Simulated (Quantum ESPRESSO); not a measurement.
# CaC2 (I4/mmm) in Quantum ESPRESSO: notebook

The runs below take CaC2 through phonons, with BLYP, WC, vdW-DF-cx.

Program: Quantum ESPRESSO 7.5. These are calculated values, not measurements. Logs are shortened: lines on timing, memory, paths and dates and some standing lists are left out, and cuts for length are marked.

## 1. Starting point

The structure is tetragonal, space group I4/mmm (No. 139). Conventional cell: a = 3.869 Å, b = 3.869 Å, c = 6.404 Å, α = 90.00°, β = 90.00°, γ = 90.00°. Ca (site symmetry 4/mmm) has 10 C at 2.58 to 2.81 Å as nearest neighbours. Around C (site symmetry 4mm) lie 1 C at 1.25 Å.

The cell comes from a database or a generator and needn't be the stable form of this composition.

## 2. Phonons, BLYP

The input, pw.in:

```
&CONTROL
  calculation = 'scf'
  prefix = 'pwscf'
  outdir = './tmp'
  pseudo_dir = './pseudo'
  tprnfor = .true.
  tstress = .true.
  disk_io = 'low'
/
&SYSTEM
  ibrav = 0
  celldm(1) = 8
  nat = 3
  ntyp = 2
  ecutwfc = 45
  ecutrho = 360
  nbnd = 15
  input_dft = 'blyp'
  occupations = 'smearing'
  smearing = 'fd'
  degauss = 0.00367493
/
&ELECTRONS
  conv_thr = 6d-10
  electron_maxstep = 120
  mixing_beta = 0.5
/
ATOMIC_SPECIES
Ca    40.0780 ca_pbe_v1.uspp.F.UPF
C     12.0110 c_pbe_v1.2.uspp.F.UPF
CELL_PARAMETERS alat
 -0.4569118245142   0.4569118245142   0.7563891586138
  0.4569118245142  -0.4569118245142   0.7563891586138
  0.4569118245142   0.4569118245142  -0.7563891586138
ATOMIC_POSITIONS crystal
Ca     0.0000000000    0.0000000000    0.0000000000
C      0.4021072800    0.4021072800    0.0000000000
C      0.5978927200    0.5978927200    0.0000000000
K_POINTS automatic
6 6 6 1 1 1
```

The input, relax.in:

```
&CONTROL
  calculation = 'vc-relax'
  prefix = 'pwscf'
  outdir = './tmp'
  pseudo_dir = './pseudo'
  tprnfor = .true.
  tstress = .true.
  disk_io = 'low'
  nstep = 40
  forc_conv_thr = 0.0001
  etot_conv_thr = 1d-06
/
&SYSTEM
  ibrav = 0
  celldm(1) = 8
  nat = 3
  ntyp = 2
  ecutwfc = 45
  ecutrho = 360
  nbnd = 15
  input_dft = 'blyp'
  occupations = 'smearing'
  smearing = 'fd'
  degauss = 0.00367493
/
&ELECTRONS
  conv_thr = 6d-10
  electron_maxstep = 120
  mixing_beta = 0.5
/
&IONS
  ion_dynamics = 'bfgs'
/
&CELL
  cell_dynamics = 'bfgs'
  press = 0
  press_conv_thr = 0.2
/
ATOMIC_SPECIES
Ca    40.0780 ca_pbe_v1.uspp.F.UPF
C     12.0110 c_pbe_v1.2.uspp.F.UPF
CELL_PARAMETERS alat
 -0.4569118245142   0.4569118245142   0.7563891586138
  0.4569118245142  -0.4569118245142   0.7563891586138
  0.4569118245142   0.4569118245142  -0.7563891586138
ATOMIC_POSITIONS crystal
Ca     0.0000000000    0.0000000000    0.0000000000
C      0.4021072800    0.4021072800    0.0000000000
C      0.5978927200    0.5978927200    0.0000000000
K_POINTS automatic
6 6 6 1 1 1
```

The input, scf2.in:

```
&CONTROL
  calculation = 'scf'
  prefix = 'pwscf'
  outdir = './tmp'
  pseudo_dir = './pseudo'
  tprnfor = .true.
  tstress = .true.
  disk_io = 'low'
/
&SYSTEM
  ibrav = 0
  celldm(1) = 8
  nat = 3
  ntyp = 2
  ecutwfc = 45
  ecutrho = 360
  nbnd = 15
  input_dft = 'blyp'
  occupations = 'fixed'
/
&ELECTRONS
  conv_thr = 1d-13
  electron_maxstep = 120
  mixing_beta = 0.5
  startingpot = 'file'
  startingwfc = 'file'
/
ATOMIC_SPECIES
Ca    40.0780 ca_pbe_v1.uspp.F.UPF
C     12.0110 c_pbe_v1.2.uspp.F.UPF
CELL_PARAMETERS alat
 -0.4677602912125   0.4677602912125   0.7575187492314
  0.4677602912125  -0.4677602912125   0.7575187492314
  0.4677602912125   0.4677602912125  -0.7575187492314
ATOMIC_POSITIONS crystal
Ca     0.0000000000    0.0000000000    0.0000000000
C      0.4019087037    0.4019087037    0.0000000000
C      0.5980912963    0.5980912963    0.0000000000
K_POINTS automatic
6 6 6 1 1 1
```

The input, ph.in:

```
phonons of CaC2
&INPUTPH
  prefix = 'pwscf'
  outdir = './tmp'
  tr2_ph = 1d-18
  fildyn = 'dyn'
  niter_ph = 90
  alpha_mix(1) = 0.7
  epsil = .true.
/
0.0000000000 0.0000000000 0.0000000000
```

The input, dynmat.in:

```
&INPUT
  fildyn = 'dyn'
  asr = 'crystal'
  lperm = .true.
  filout = 'dynmat.disp'
  fileig = 'dynmat.eig'
/
```

The input, dynmat_lo.in:

```
&INPUT
  fildyn = 'dyn'
  asr = 'crystal'
  filout = 'dynmat_lo.disp'
  fileig = 'dynmat_lo.eig'
  q(1) = 1
  q(2) = 0
  q(3) = 0
/
```

Potentials or basis: GBRV 1.5 PBE.

On the command line:

```console
$ OMP_NUM_THREADS=1 mpirun -n 4 pw.x -nk 4 -in pw.in > pw.out
$ OMP_NUM_THREADS=1 mpirun -n 4 pw.x -nk 4 -in relax.in > relax.out
$ OMP_NUM_THREADS=1 mpirun -n 4 pw.x -nk 4 -in scf2.in > scf2.out
$ OMP_NUM_THREADS=1 mpirun -n 4 ph.x -nk 4 -in ph.in > ph.out
$ OMP_NUM_THREADS=1 mpirun -n 1 dynmat.x -in dynmat.in > dynmat.out
$ OMP_NUM_THREADS=1 mpirun -n 1 dynmat.x -in dynmat_lo.in > dynmat_lo.out
```

pw.out:

```text
This program is part of the open-source Quantum ESPRESSO suite
     for quantum simulation of materials; please cite
         "P. Giannozzi et al., J. Phys.:Condens. Matter 21 395502 (2009);
         "P. Giannozzi et al., J. Phys.:Condens. Matter 29 465901 (2017);
         "P. Giannozzi et al., J. Chem. Phys. 152 154105 (2020);
     in publications or presentations arising from this work. More details at

     IMPORTANT: XC functional enforced from input :
     Exchange-correlation= BLYP
                           (   1   3   1   3   0   0   0)
     Any further DFT definition will be discarded
     Please, verify this is what you really want

     Message from routine setup:
     using ibrav=0 with symmetry is DISCOURAGED, use correct ibrav instead

     K-points division:     npool     =       4
     Subspace diagonalization in iterative solution of the eigenvalue problem:
     a serial algorithm will be used

     G-vector sticks info
     --------------------
     sticks:   dense  smooth     PW     G-vecs:    dense   smooth      PW
     Sum        1791     891    283                37269    13137    2335

     Using Slab Decomposition

     bravais-lattice index     =            0
     lattice parameter (alat)  =       8.0000  a.u.
     unit-cell volume          =     323.4000 (a.u.)^3
     number of atoms/cell      =            3
     number of atomic types    =            2
     number of electrons       =        18.00
     number of Kohn-Sham states=           15
     kinetic-energy cutoff     =      45.0000  Ry
     charge density cutoff     =     360.0000  Ry
     scf convergence threshold =      6.0E-10
     mixing beta               =       0.5000
     number of iterations used =            8  plain     mixing
     Exchange-correlation= BLYP
                           (   1   3   1   3   0   0   0)

     celldm(1)=   8.000000  celldm(2)=   0.000000  celldm(3)=   0.000000
     celldm(4)=   0.000000  celldm(5)=   0.000000  celldm(6)=   0.000000

     crystal axes: (cart. coord. in units of alat)
               a(1) = (  -0.456912   0.456912   0.756389 )
               a(2) = (   0.456912  -0.456912   0.756389 )
               a(3) = (   0.456912   0.456912  -0.756389 )

     reciprocal axes: (cart. coord. in units 2 pi/alat)
               b(1) = ( -0.000000  1.094303  0.661035 )
               b(2) = (  1.094303 -0.000000  0.661035 )
               b(3) = (  1.094303  1.094303  0.000000 )

     PseudoPot. # 1 for Ca read from file:
     ca_pbe_v1.uspp.F.UPF
     Pseudo is Ultrasoft + core correction, Zval = 10.0
     Generated by new atomic code, or converted to UPF format
     Using radial grid of  845 points,  6 beta functions with:
                l(1) =   0
                l(2) =   0
                l(3) =   1
                l(4) =   1
                l(5) =   2
                l(6) =   2
     Q(r) pseudized with  8 coefficients,  rinner =    1.500   1.500   1.500
                                                       1.500   1.500

     PseudoPot. # 2 for C  read from file:
     c_pbe_v1.2.uspp.F.UPF
     Pseudo is Ultrasoft + core correction, Zval =  4.0
     Generated by new atomic code, or converted to UPF format
     Using radial grid of  721 points,  4 beta functions with:
                l(1) =   0
                l(2) =   0
                l(3) =   1
                l(4) =   1
     Q(r) pseudized with  8 coefficients,  rinner =    1.100   1.100   1.100

     atomic species   valence    mass     pseudopotential
     Ca               10.00    40.07800     Ca( 1.00)
     C                 4.00    12.01100     C ( 1.00)

     16 Sym. Ops., with inversion, found

   Cartesian axes

     site n.     atom                  positions (alat units)
         1        Ca     tau(   1) = (   0.0000000   0.0000000   0.0000000  )
         2        C      tau(   2) = (  -0.0000000  -0.0000000   0.6082992  )
         3        C      tau(   3) = (  -0.0000000  -0.0000000   0.9044791  )

     number of k points=    28  Fermi-Dirac smearing, width (Ry)=  0.0037
                       cart. coord. in units 2pi/alat
        k(    1) = (   0.1823838   0.1823838   0.1101726), wk =   0.0740741
        k(    2) = (   0.3647677   0.3647677   0.1101726), wk =   0.0740741
        k(    3) = (   0.5471515   0.5471515   0.1101726), wk =   0.0370370
        k(    4) = (   0.0000000   0.0000000   0.1101726), wk =   0.0185185
        k(    5) = (   0.3647677   0.1823838   0.2203451), wk =   0.1481481
        k(    6) = (   0.5471515   0.3647677   0.2203451), wk =   0.1481481
[... 20 lines left out ...]
        k(   27) = (   0.0000000  -0.0000000   0.5508628), wk =   0.0185185
        k(   28) = (  -0.0000000   0.9119192   0.0000000), wk =   0.0370370

     Dense  grid:    37269 G-vectors     FFT dimensions: (  50,  50,  50)

     Smooth grid:    13137 G-vectors     FFT dimensions: (  36,  36,  36)

     Initial potential from superposition of free atoms

     starting charge      17.9945, renormalised to      18.0000
     Starting wfcs are   18 randomized atomic wfcs

     Self-consistent Calculation

     iteration #  1     ecut=    45.00 Ry     beta= 0.50
     Davidson diagonalization with overlap
     ethr =  1.00E-02,  avg # of iterations =  2.0

     total energy              =     -97.55764281 Ry
     estimated scf accuracy    <       0.57834642 Ry

     iteration #  2     ecut=    45.00 Ry     beta= 0.50
     Davidson diagonalization with overlap
     ethr =  3.21E-03,  avg # of iterations =  2.0
[... 50 lines left out ...]
     total energy              =     -97.68002738 Ry
     estimated scf accuracy    <          6.6E-10 Ry

     iteration # 10     ecut=    45.00 Ry     beta= 0.50
     Davidson diagonalization with overlap
     ethr =  3.66E-12,  avg # of iterations =  2.0

     End of self-consistent calculation

          k = 0.1824 0.1824 0.1102 (  1648 PWs)   bands (ev):

   -33.7712 -14.8271 -14.8053 -14.6701  -7.3561   2.0271   3.2908   4.1578
     4.1820   8.2592   9.8118  10.4626  11.0861  12.3210  13.1418

          k = 0.3648 0.3648 0.1102 (  1662 PWs)   bands (ev):

   -33.7636 -14.8813 -14.8435 -14.6825  -7.2079   2.0291   2.8274   3.8684
     4.2738   7.4117  11.3525  11.5923  11.8780  12.0762  13.2983
[... 13 lines left out ...]
   -33.7665 -14.8864 -14.8082 -14.6841  -7.1967   1.4978   3.2163   3.7429
     4.4217   8.7056  10.9551  11.2287  11.6092  11.8962  13.0511

          k = 0.5472 0.3648 0.2203 (  1647 PWs)   bands (ev):

   -33.7613 -14.8940 -14.8533 -14.6910  -7.1723   1.7353   3.0114   3.4918
     4.6378   8.1544  10.0625  12.0442  12.1506  12.7240  13.2113

          k = 0.0000-0.1824 0.2203 (  1657 PWs)   bands (ev):

   -33.7719 -14.8266 -14.7878 -14.6832  -7.3651   1.5237   3.8468   4.1148
     4.3939   9.3586   9.5354   9.9207  11.3466  11.6855  13.4589

          k = 0.5472 0.1824 0.3305 (  1650 PWs)   bands (ev):

   -33.7642 -14.9188 -14.8062 -14.6910  -7.1164   1.2950   3.1347   3.4982
     4.5791   9.7203  10.0488  11.7381  12.4202  12.5253  12.6803

          k = 0.7295 0.3648 0.3305 (  1638 PWs)   bands (ev):

   -33.7627 -14.8743 -14.8587 -14.6914  -7.1656   1.5046   3.2607   3.3470
     4.7359   9.0361   9.6514  11.7568  11.8865  12.6961  12.9478

          k = 0.0000-0.3648 0.3305 (  1657 PWs)   bands (ev):

   -33.7671 -14.8996 -14.7854 -14.6952  -7.1630   1.1731   3.2504   3.7461
     4.5932  10.1338  10.7321  10.8715  11.8767  12.3966  12.6499

          k = 0.1824-0.1824 0.3305 (  1637 PWs)   bands (ev):

   -33.7687 -14.8351 -14.8174 -14.6999  -7.2572   1.2138   3.6147   3.7827
     4.7806   9.6643  10.1684  10.8282  11.4702  11.9493  12.5825

          k =-0.0000 0.5472-0.2203 (  1651 PWs)   bands (ev):

   -33.7656 -14.9294 -14.7816 -14.6933  -7.0963   1.2581   2.9551   3.6437
     4.4515  10.1127  10.8674  11.5410  11.7129  12.2364  13.0066

          k =-0.9119-0.3648-0.2203 (  1647 PWs)   bands (ev):

   -33.7648 -14.8901 -14.8152 -14.7057  -7.1403   1.2526   3.1282   3.5314
     4.7589  10.0297  10.4753  11.0218  12.1188  12.3466  12.9143

          k = 0.0000 0.3648-0.1102 (  1663 PWs)   bands (ev):

   -33.7689 -14.8890 -14.7801 -14.6779  -7.2352   1.8454   2.9723   3.8852
     4.1876   9.1096   9.5736  11.0368  12.0947  12.6018  13.0596

          k = 0.1824 0.5472-0.1102 (  1654 PWs)   bands (ev):

   -33.7642 -14.9146 -14.8056 -14.6951  -7.1318   1.6876   2.7066   3.6325
     4.4390   8.5964  11.4706  11.7369  11.8259  12.4738  13.1927

          k =-0.7295-0.3648-0.1102 (  1638 PWs)   bands (ev):

   -33.7619 -14.8739 -14.8611 -14.7045  -7.1534   1.6640   3.0161   3.4021
     4.6110   8.3167  10.9497  11.6343  11.9898  13.0106  13.3378

          k = 0.0000 0.1824 0.0000 (  1651 PWs)   bands (ev):

   -33.7736 -14.8187 -14.7825 -14.6623  -7.4353   2.6097   2.8812   4.2797
     4.2870   8.6511   8.8196  10.1375  11.0714  11.6061  14.0282

          k = 0.1824 0.3648 0.0000 (  1659 PWs)   bands (ev):
[... 11 lines left out ...]
   -33.7598 -14.8793 -14.8793 -14.6909  -7.1930   1.8459   3.1904   3.1904
     4.8381   8.7636   8.7636  11.9525  12.3990  12.4563  13.9493

          k = 0.0000 0.0000 0.3305 (  1645 PWs)   bands (ev):

   -33.7717 -14.7969 -14.7969 -14.7116  -7.3729   1.1613   4.1056   4.1056
     4.8900   9.1692  10.1661  10.1661  11.1747  11.3383  13.5367

          k = 0.0000-0.1824 0.4407 (  1650 PWs)   bands (ev):

   -33.7685 -14.8377 -14.7983 -14.7268  -7.2523   1.0158   3.6002   3.8703
     5.0452   9.4379  10.9900  11.1146  11.8572  11.9352  12.5363

          k =-0.0000 0.7295-0.1102 (  1647 PWs)   bands (ev):

   -33.7654 -14.8990 -14.7907 -14.7220  -7.1212   1.2453   2.8235   3.6575
     4.8008  10.4760  10.9100  11.5169  11.9006  12.2285  12.7394

          k =-0.9119-0.1824-0.1102 (  1632 PWs)   bands (ev):

   -33.7661 -14.8344 -14.8295 -14.7360  -7.1876   1.0860   3.4476   3.5148
     5.0068   9.7881  10.9933  11.4540  11.6563  12.2524  12.9237

          k = 0.0000 0.5472 0.0000 (  1660 PWs)   bands (ev):

   -33.7656 -14.9230 -14.7816 -14.6990  -7.1118   1.8333   2.3274   3.6633
     4.4279   9.6685  10.3163  11.5412  12.5372  13.0500  13.1560

          k = 0.1824 0.7295 0.0000 (  1628 PWs)   bands (ev):

   -33.7640 -14.8878 -14.8170 -14.7213  -7.1276   1.4391   2.8431   3.4859
     4.7463   9.4780  10.8290  11.6887  12.1596  12.5682  13.1683

          k = 0.0000-0.0000 0.5509 (  1633 PWs)   bands (ev):

   -33.7683 -14.8074 -14.8074 -14.7544  -7.2755   0.8860   3.8923   3.8923
     5.2076   8.7780  11.4038  11.5083  11.7215  11.7215  12.9199

          k =-0.0000 0.9119 0.0000 (  1644 PWs)   bands (ev):

   -33.7668 -14.8392 -14.8036 -14.7512  -7.2110   0.9890   3.4323   3.7812
     5.0928   9.2593  11.8794  12.0030  12.0114  12.0494  12.1206

     the Fermi energy is     6.1277 ev

!    total energy              =     -97.68002738 Ry
     estimated scf accuracy    <          3.1E-11 Ry
     smearing contrib. (-TS)   =      -0.00000000 Ry
     internal energy E=F+TS    =     -97.68002738 Ry

     The total energy is F=E-TS. E is the sum of the following terms:
     one-electron contribution =     -30.80131159 Ry
     hartree contribution      =      21.25564683 Ry
     xc contribution           =     -18.81324359 Ry
     ewald contribution        =     -69.32111904 Ry

     convergence has been achieved in  10 iterations

     Forces acting on atoms (cartesian axes, Ry/au):

     atom    1 type  1   force =    -0.00000000   -0.00000000   -0.00000000
     atom    2 type  2   force =    -0.00000000    0.00000000   -0.00907036
     atom    3 type  2   force =    -0.00000000    0.00000000    0.00907036

     Total force =     0.012827     Total SCF correction =     0.000006

     Computing stress (Cartesian axis) and pressure

          total   stress  (Ry/bohr**3)                   (kbar)     P=       27.04
   0.00020021   0.00000000   0.00000000           29.45        0.00        0.00
  -0.00000000   0.00020021  -0.00000000           -0.00       29.45       -0.00
  -0.00000000  -0.00000000   0.00015107           -0.00       -0.00       22.22

=------------------------------------------------------------------------------=
   JOB DONE.
=------------------------------------------------------------------------------=
```

It took 3.1 min on 4 MPI ranks of Arm Neoverse V1, shared host; peak memory 0.52 GiB.

What came out:

```
Free energy                                             : -1329.0269 eV
Relaxed volume                                          : 16.77 Å³/atom
Relaxed cell                                            : a = 4.258 Å, b = 4.258 Å, c = 4.258 Å, α = 124.57°, β = 124.57°, γ = 82.26°
Space group after relaxing (to 0.05 Å)                  : I4/mmm (No. 139)
Pressure after relaxing                                 : 0.0 GPa
Electronic dielectric tensor (diagonal)                 : 3.44, 3.44, 4.43
Born charges (mean of the diagonal)                     : Ca +2.27; C -1.14 e
Highest phonon frequency at Γ, LO-TO splitting left out : 1884 cm⁻¹
Static dielectric tensor (diagonal)                     : 12.98, 12.98, 7.89
```

Step by step:
```tsv
step	energy change (eV)	largest force (eV/Å)	pressure (GPa)	volume (Å³)
1	0.0000	0.2332	2.70	47.92
2	-0.0046	0.8109	0.59	48.59
3	-0.0184	0.1135	0.21	49.72
4	-0.0201	0.0526	-0.07	50.25
5	-0.0205	0.0507	-0.12	50.36
6	-0.0208	0.0191	-0.07	50.37
7	-0.0208	0.0035	-0.02	50.32
8	-0.0209	0.0000	0.00	50.30
```

Final structure:
```
CELL_PARAMETERS angstrom
-1.98022 1.98022 3.20689
1.98022 -1.98022 3.20689
1.98022 1.98022 -3.20689
ATOMIC_POSITIONS crystal
Ca 0.00000 0.00000 0.00000
C 0.40191 0.40191 0.00000
C 0.59809 0.59809 0.00000
```

Levels at points of the mesh, in eV from the valence-band top:
```
           k point  band 6  band 7  band 8  band 9  band 10  band 11  band 12  band 13
(0.08, 0.08, 0.08)   -3.05   -1.81   -0.92   -0.90     3.16     4.59     5.26     5.71
```

Phonon frequencies in cm⁻¹ (negative: imaginary):
```csv
q point,frequencies
"(0.000, 0.000, 0.000)",13 13 13 193 193 284 284 294 1884
```

Electronic dielectric tensor:
```
3.44 0.00 0.00
0.00 3.44 0.00
0.00 0.00 4.43
```

Born effective charge tensors (e):
atom 1, Ca
```
2.33 0.00 0.00
0.00 2.33 0.00
0.00 0.00 2.14
```
atom 2, C
```
-1.17  0.00  0.00
 0.00 -1.17  0.00
 0.00  0.00 -1.07
```
atom 3, C
```
-1.17  0.00  0.00
 0.00 -1.17  0.00
 0.00  0.00 -1.07
```

Optical modes at Γ, degenerate ones joined, polar ones without the macroscopic field:
```csv
cm⁻¹,components,symmetry,active in,"IR intensity, summed ((D/Å)²/amu)"
193,2,Eu,IR,16.75
284,2,Eg,Raman,0.00
294,1,A2u,IR,7.06
1884,1,A1g,Raman,0.00
```

Zone-centre frequencies without and with the macroscopic field along x (cm⁻¹):
```tsv
	optical modes in rising order
without	193 193 284 284 294 1884
with the field	193 284 284 294 375 1884
```

Static dielectric tensor, electrons and zone-centre modes:
```
12.98  0.00  0.00
 0.00 12.98  0.00
 0.00  0.00  7.89
```

Caveat: the potentials were made for another functional, which shifts forces and pressure.

(Continued in part 2 of 3.)
